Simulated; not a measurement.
## CaIr$_{2}$ (Fd-3m)

Computed with DFT PBE, scalar-relativistic, plane waves, PAW.

Cutoff 420 eV; k points 8×8×8 on the computed 6-atom cell (Γ-centred); Gaussian smearing, width 0.10 eV; no spin polarisation.

The structure is relaxed at this level of theory with its symmetry kept. Whether it is the stable form of this composition wasn't checked.

The structure is cubic, space group Fd-3m (No. 227). The conventional cell has a = 7.578 Å, b = 7.578 Å, c = 7.578 Å, α = 90.00°, β = 90.00°, γ = 90.00°. Around Ca (site symmetry -43m) lie 12 Ir at 3.14 Å and 4 Ca at 3.28 Å. Around Ir (site symmetry -3m) lie 6 Ir at 2.68 Å.

```
Volume per atom                                                   : 18.13 Å³
Formation energy from the elements' standard states (uncorrected) : -0.448 eV/atom
Kohn–Sham band gap                                                : none (metal)
Density of states at the Fermi level                              : 8.37 states/eV per cell
Löwdin character within 0.5 eV of the Fermi level                 : Ir 5d 92 %, unprojected 5 %
Bulk modulus                                                      : 167 GPa
Its pressure derivative                                           : 4.7
Bader charges (e)                                                 : Ca (2 in the cell) 1.33, Ir (4 in the cell) -0.66
```

Spin-orbit coupling is left out, which matters for the bands of heavy elements.

Cost: 9 runs of about 1.7 core-minutes in all, on Intel Xeon 6975P-C (Granite Rapids) (shared hosts).